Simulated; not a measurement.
The system is SnS.

```xyz
8
Lattice="11.2000 0.0000 0.0000 0.0000 3.9870 0.0000 0.0000 0.0000 4.3340" Properties=species:S:1:pos:R:3 pbc="T T T"
Sn    9.8627    2.9903    3.8148
Sn    6.9373    0.9968    1.6478
Sn    4.2627    2.9903    2.6862
Sn    1.3373    0.9968    0.5192
S     1.6710    2.9903    2.2567
S     3.9290    0.9968    0.0897
S     7.2710    2.9903    4.2443
S     9.5290    0.9968    2.0773
```

Base run:

- Program: an electronic-structure code
- Functional: RPBE
- Potentials or basis: built-in PAW
- Cutoff: 420 eV (not typed: the program's choice for these potentials)
- k mesh: 3 × 7 × 6
- Occupations: fermi-dirac, width 0.05 eV
- Spin: no spin polarisation

Its results: band gap on the k mesh 0.98 eV, indirect (least direct gap 1.06 eV); pressure 4.2 GPa; largest force 0.178 eV/Å.

Problem. After a change of settings the same cell gave: band gap on the k mesh 1.12 eV, indirect (least direct gap 1.28 eV); pressure 1.1 GPa; largest force 0.097 eV/Å. Which change was it?
A. functional from RPBE to revPBE
B. functional from RPBE to r2SCAN; cutoff from 420 eV (not typed: the program's choice for these potentials) to 500 eV (not typed: the program's choice for these potentials)
C. functional from RPBE to BLYP

Solution. B.

r2SCAN gives the wider gap, since meta-GGAs in the generalised Kohn-Sham scheme recover part of the derivative discontinuity.

Caveats: the k mesh misses the band edges, so the gap on the mesh is wider than the one along the path; spin-orbit coupling is left out, which moves the levels of the heavy elements; the PAW data sets come from PBE, with cores solved anew for the run's functional, which leaves a small shift of forces and pressure.

Runs at the PBE level aren't shown here.

Wall time of the runs with 8 atoms in the input: BLYP band structure, 17 s; revPBE band structure, 18 s; RPBE band structure, 22 s; r2SCAN band structure, 43 s. They ran on 4 threads of Intel Xeon at 2.7 GHz. Launch command: `dft run input.yaml --threads 4 --pin off --max-ram 11264MiB --backend cpu --events-out ev --progress --plain --runs-dir out`. This isn't a like-for-like benchmark. The hosts were shared, and the program was a development build.
